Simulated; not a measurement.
## BaSn2: how the free axis answers a strain

BaSn2, P-3m1, a = 4.761 Å, c = 5.571 Å. The structure is a COD entry; whether it is the stable form wasn't checked. The program: PBE, PAW, 420 eV, Γ-centred 9×9×6 mesh on 3 atoms, Gaussian smearing 0.01 eV; no spin polarisation. Series: uniaxial strain along c, with a, b and atoms relaxed; x is the strain in per cent. y is the change of a in per cent of 4.761 Å.

```
x (%) y (%)
 -6.0   1.56
 -4.0   1.01
 -2.0   0.48
  0.0   0.00
  2.0  -0.50
  4.0  -1.06
  6.0      ?
```

**Question.** Fit y = c1 x + c2 x² to the other rows, say what c1 measures, and predict the missing y.

**Answer.** Least squares on the rows shown. y = −0.2589 x − 0.0003468 x². So −c1 = 0.259 is Poisson's ratio for this pair of axes. With a term in x³ added, the coefficient of x becomes -0.2459, 5 % less, which shows how far this figure hangs on the form. At x = 6.0 the fit asked for gives -1.57 %. The run gave -1.50 %, so the fit is 0.07 % too low, 2.3 % of the span of the series, against an rms of 0.02 % on the fitted rows. The row lies outside the fitted range. With a term in x³ added, a fit to the same known rows predicts -1.69 %, further off still.

Wall times with 3 atoms in the input, where recorded: PBE single point, 8.2 s; PBE cell relaxation (6 runs), 30 to 41 s each. They ran on one thread (processor not recorded). Each time covers all that its run computed. The program was a development build.
